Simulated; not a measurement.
A plane-wave DFT run (scalar-relativistic PAW potentials unless the input names others): input and command.

```yaml
crystal:
  lattice:
    - [4.1201444178, 0.0, 0.0]
    - [0.0, 4.1201444178, 0.0]
    - [0.0, 0.0, 4.1201444178]
  atoms:
    - { symbol: K, position: [0.0, 0.0, 0.0] }
    - { symbol: Ni, position: [0.5, 0.5, 0.5], spin: 1.86 }
    - { symbol: F, position: [0.5, 0.5, 0.0] }
    - { symbol: F, position: [0.0, 0.5, 0.5] }
    - { symbol: F, position: [0.5, 0.0, 0.5] }
basis:
  ecutwfc: 420
  xc_grid: 3
kpoints:
  mp_grid: { grid: [8, 8, 8] }
hamiltonian:
  xc: pbe
scf:
  occupations: { method: gaussian, width: 0.02 }
output:
  forces: true
  eigenvalues: true
  stress: true
magnetization:
  spin_polarized: true
```

```bash
dft run input.yaml --threads 1 --pin off --max-ram 2560MiB --backend cpu --events-out ev --progress --plain --runs-dir out
```

Abridged log:
```
Pseudopotentials: kind: paw
Pseudopotential: K, paw, valence charge 9, recommended cutoff 420 eV (normal)
Pseudopotential: Ni, paw, valence charge 18, recommended cutoff 420 eV (normal)
Pseudopotential: F, paw, valence charge 7, recommended cutoff 420 eV (normal)
Functional definition: PBE
Crystal: 5 atoms, lattice volume = 69.942 Å³
Basis set: ecut = 420 eV, 1357 PW (Γ), exchange–correlation on 90×90×90 points (27 copies of the dense FFT grid, shifted against one another)
Bands: 30, of which v1, the nominal top of the filled ones, is band 24 counted from 1 (23 counted from 0)
Symmetry: 48 space group operations
Space group: Pm-3m (ITA 221), of the structure as read, at distance tolerance 4.1e-5 Å
Magnetic group: BNS 221.92 (UNI 1594), of the structure as read, at distance tolerance 4.1e-5 Å
k-points: 35 of 512
Initial density: superposition of atomic densities (chi_scale 0.1, normalization cell, long waves kept (reshape's long-wave potential 0.00 eV rms))
Starting moments: Σ|m| = 1.86 μB on 1 of 5 sites
Initial wavefunctions: pseudopotential atomic-orbital guess
Functional: x = pbe(κ = 0.804, μ = 0.21951497), c = pbe(β = 0.06672455)
SCF iter   1: F=—  HF=-9814.253151 eV  |F-HF|=—  |Δ(HF+E_count)|=         —  Δρ=2.83e-1 (↑1.31e-1 ↓2.83e-1) dr2=8.23e1  dr2_m=6.51e0  M=0.015 μB ∫|m|=0.135 μB  β_m=0.30  ethr=3.10e-3  ⟨swp⟩=6.8  Hψ=9287  notcnv=0
Mixer restart at iter 1: flushing history
spin=Collinear: Resta preconditioning applied to the charge; magnetization (m = ρ↑ − ρ↓) channel mixes plain (no charge-response kernel on spin).
SCF iter   2: F=—  HF=-9806.048136 eV  |F-HF|=—  |Δ(HF+E_count)|=    8.21e0  Δρ=4.62e-2 (↑2.91e-2 ↓4.62e-2) dr2=1.79e0  dr2_m=2.07e-1  M=1.262 μB ∫|m|=1.267 μB  β_m=0.30  ethr=3.10e-3  ⟨swp⟩=3.9  Hψ=5547  notcnv=0  defer=98
spin=Collinear: Kerker preconditioning applied to the charge; magnetization (m = ρ↑ − ρ↓) channel mixes plain (no charge-response kernel on spin).
SCF iter   3: F=—  HF=-9805.335899 eV  |F-HF|=—  |Δ(HF+E_count)|=   7.12e-1  Δρ=3.84e-2 (↑2.56e-2 ↓3.84e-2) dr2=1.22e0  dr2_m=3.16e-1  M=1.625 μB ∫|m|=1.632 μB  β_m=0.52  ethr=3.10e-3  ⟨swp⟩=2.2  Hψ=3416  notcnv=0  defer=100
SCF iter   4: F=—  HF=-9805.133651 eV  |F-HF|=—  |Δ(HF+E_count)|=   2.02e-1  Δρ=3.26e-2 (↑2.23e-2 ↓3.26e-2) dr2=3.67e-1  dr2_m=3.96e-1  M=2.000 μB ∫|m|=2.015 μB  β_m=0.76  ethr=2.54e-3  ⟨swp⟩=2.6  Hψ=3655  notcnv=0  defer=107
SCF iter   5: F=—  HF=-9805.134450 eV  |F-HF|=—  |Δ(HF+E_count)|=   7.99e-4  Δρ=1.06e-2 (↑8.36e-3 ↓1.06e-2) dr2=1.45e-1  dr2_m=1.65e-2  M=2.000 μB ∫|m|=2.027 μB  β_m=0.76  ethr=7.64e-4  ⟨swp⟩=3.1  Hψ=4345  notcnv=0  defer=106
SCF iter   6: F=—  HF=-9805.114915 eV  |F-HF|=—  |Δ(HF+E_count)|=   1.95e-2  Δρ=4.82e-3 (↑2.56e-3 ↓4.82e-3) dr2=4.55e-2  dr2_m=1.30e-3  M=2.000 μB ∫|m|=2.028 μB  β_m=0.85  ethr=3.02e-4  ⟨swp⟩=2.3  Hψ=3505  notcnv=0  defer=106
SCF iter   7: F=—  HF=-9805.102176 eV  |F-HF|=—  |Δ(HF+E_count)|=   1.27e-2  Δρ=1.29e-3 (↑9.03e-4 ↓1.29e-3) dr2=4.60e-3  dr2_m=1.88e-4  M=2.000 μB ∫|m|=2.028 μB  β_m=0.92  ethr=9.47e-5  ⟨swp⟩=3.2  Hψ=3725  notcnv=0  defer=106
SCF iter   8: F=—  HF=-9805.100958 eV  |F-HF|=—  |Δ(HF+E_count)|=   1.22e-3  Δρ=1.28e-3 (↑5.80e-4 ↓1.28e-3) dr2=9.21e-4  dr2_m=3.75e-4  M=2.000 μB ∫|m|=2.029 μB  β_m=0.96  ethr=9.59e-6  ⟨swp⟩=2.3  Hψ=4116  notcnv=0  defer=104
SCF iter   9: F=—  HF=-9805.100930 eV  |F-HF|=—  |Δ(HF+E_count)|=   2.77e-5  Δρ=4.23e-4 (↑3.22e-4 ↓4.23e-4) dr2=8.15e-5  dr2_m=7.35e-5  M=2.000 μB ∫|m|=2.029 μB  β_m=0.98  ethr=1.92e-6  ⟨swp⟩=2.5  Hψ=3215  notcnv=0  defer=104
SCF iter  10: F=—  HF=-9805.100112 eV  |F-HF|=—  |Δ(HF+E_count)|=   8.18e-4  Δρ=9.40e-5 (↑5.32e-5 ↓9.40e-5) dr2=7.31e-6  dr2_m=8.49e-7  M=2.000 μB ∫|m|=2.029 μB  β_m=0.98  ethr=1.70e-7  ⟨swp⟩=2.0  Hψ=3906  notcnv=0  defer=104
SCF iter  11: F=—  HF=-9805.100113 eV  |F-HF|=—  |Δ(HF+E_count)|=   5.54e-7  Δρ=4.96e-5 (↑2.25e-5 ↓4.96e-5) dr2=2.24e-6  dr2_m=2.16e-7  M=2.000 μB ∫|m|=2.028 μB  β_m=0.89  ethr=1.52e-8  ⟨swp⟩=2.0  Hψ=3780  notcnv=0  defer=104
SCF iter  12: F=—  HF=-9805.100113 eV  |F-HF|=—  |Δ(HF+E_count)|=   5.10e-7  Δρ=1.13e-5 (↑7.53e-6 ↓1.13e-5) dr2=1.85e-7  dr2_m=1.63e-8  M=2.000 μB ∫|m|=2.028 μB  β_m=0.94  ethr=4.67e-9  ⟨swp⟩=2.1  Hψ=2987  notcnv=0  defer=104
SCF iter  13: F=-9805.100114 eV  HF=-9805.100114 eV  |F-HF|=2.99e-8  |Δ(HF+E_count)|=   3.21e-7  Δρ=2.02e-6 (↑1.79e-6 ↓2.02e-6) dr2=1.16e-8  dr2_m=1.10e-10  M=2.000 μB ∫|m|=2.028 μB  ethr=2.08e-10  ⟨swp⟩=8.6  Hψ=9271  notcnv=0
SCF 1 converged in 13 iterations: F = -9805.100114 eV  dr2 = 1.16e-8
SCF converged after 13 iterations
Magnetization: 2.0000 μB (25.0000 up, 23.0000 down)
Absolute magnetization: 2.0273 μB (∫|ρ↑−ρ↓|, with the PAW one-centre terms)
Spin contamination: 0.0015 ħ² per cell (⟨S²⟩ above its minimum at these occupations)
Per-site moments (μB) at R_I (Å): [(-0.00066688, 1.20177009), (1.69541367, 0.84977978), (0.07906274, 0.84977978), (0.07906274, 0.84977978), (0.07906274, 0.84977978)]
Free energy (F): -9805.100114 eV
Harris-Foulkes:  -9805.100114 eV  (|F-HF|=2.99e-8)
Internal energy: -9805.100114 eV  (E = F + TS)
E sigma→0 (E₀):  -9805.100114 eV
Fermi energy:    5.563935 eV
--- Forces (eV/Å), atoms counted from 1 ---
  atom   1  K      0.00000000     0.00000000     0.00000000
  atom   2  Ni     0.00000000     0.00000000     0.00000000
  atom   3  F      0.00000000     0.00000000     0.00000000
  atom   4  F      0.00000000     0.00000000     0.00000000
  atom   5  F      0.00000000     0.00000000     0.00000000
--- Stress (GPa, compression-positive) ---
       -2.024663       0.000000       0.000000
        0.000000      -2.024663       0.000000
        0.000000       0.000000      -2.024663
  P = ⅓ Tr σ = -2.0247 GPa (-20.247 kbar)
```

Apart from outputs and empty bands, the input differs from a reference run on usual settings in basis.xc_grid: not typed → 3. The reference, at the same geometry (not necessarily relaxed), gave pressure -2.02 GPa, largest force 0.000 eV/Å, gap on the mesh 0.85 eV. This run converged in 13 SCF iterations (reference: 13) with an energy at zero smearing 0.01 meV/atom below the reference's, pressure -2.02 GPa, largest force 0.000 eV/Å, gap on the mesh 0.85 eV.

Moments start parallel, and another magnetic order may lie lower. No Hubbard U is used, which oxides and halides of open 3d shells often need for their gap.

It took 14 s on 1 thread of AMD EPYC 7R43 64-Core Processor (Zen 3), with other jobs on the host, peak memory 0.5 GiB.